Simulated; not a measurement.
# MoIr: frozen-core PAW against all-electron methods

```xyz
4
Lattice="4.4290 0.0000 0.0000 0.0000 2.7520 0.0000 0.0000 0.0000 4.8040" Properties=species:S:1:pos:R:3 pbc="T T T"
Mo    1.1073    0.0000    0.8023
Mo    3.3218    0.0000    4.0017
Ir    1.1073    1.3760    3.2043
Ir    3.3218    1.3760    1.5997
```

Atoms are numbered in the order listed.

The conventional cell has a = 4.429 Å, b = 2.752 Å, c = 4.804 Å, α = 90.00°, β = 90.00°, γ = 90.00°. Around Mo (atom 1) lie 8 Ir at 2.73 to 2.77 Å and 4 Mo at 2.73 to 2.75 Å. Ir (atom 3) has 8 Mo at 2.73 to 2.77 Å and 4 Ir at 2.73 to 2.75 Å as nearest neighbours.

The cell comes from COD entry 1523679, which wasn't checked; take it as a given geometry.

Spin–orbit coupling is left out, though it moves levels of the heavy atoms by tenths of an eV or more.

Methods: DFT, PBE, PAW with the program's default frozen-core files, scalar-relativistic; DFT, PBE, all-electron LAPW, scalar-relativistic.

For PAW: a Γ-centred 8×13×8 k mesh, Fermi–Dirac smearing of 0.03 eV, cutoff 420 eV, no spin polarisation. LAPW targets a basis error of 1 meV/atom. The runs share mesh, smearing and spin set-up. Plane-wave (PAW) pressures include the program's estimate of the Pulay term.

Stress and pressure are positive in compression.

Levels count from the Fermi level.

PAW results:

```csv
quantity,PAW
pressure (GPa),6.90
stress xx (GPa),6.31
stress yy (GPa),6.55
stress zz (GPa),7.85
"force on Mo1, z (eV/Å)",0.206
"force on Ir3, z (eV/Å)",0.669
highest filled level at S (eV),-0.033
lowest empty level at S (eV),1.992
highest filled level at Y (eV),-0.111
lowest empty level at Y (eV),1.412
highest filled level at Z (eV),-0.748
lowest empty level at Z (eV),0.884
```

**Question.** What does all-electron LAPW give for the same quantities?

**Answer.** 
```tsv
quantity	LAPW
pressure (GPa)	6.89
stress xx (GPa)	6.30
stress yy (GPa)	6.53
stress zz (GPa)	7.84
force on Mo1, z (eV/Å)	0.207
force on Ir3, z (eV/Å)	0.668
highest filled level at S (eV)	-0.033
lowest empty level at S (eV)	1.992
highest filled level at Y (eV)	-0.111
lowest empty level at Y (eV)	1.413
highest filled level at Z (eV)	-0.748
lowest empty level at Z (eV)	0.885
```

Time and hardware: of two timed runs behind this (inputs of 4 atoms), the shorter took 78 s of wall time and the longer 7 min, on one thread (processor not recorded). Launch command: `dft run input.yaml --threads 1 --pin off --max-ram 3072MiB --backend cpu --events-out ev --progress --plain --runs-dir out`. The program was a development build.
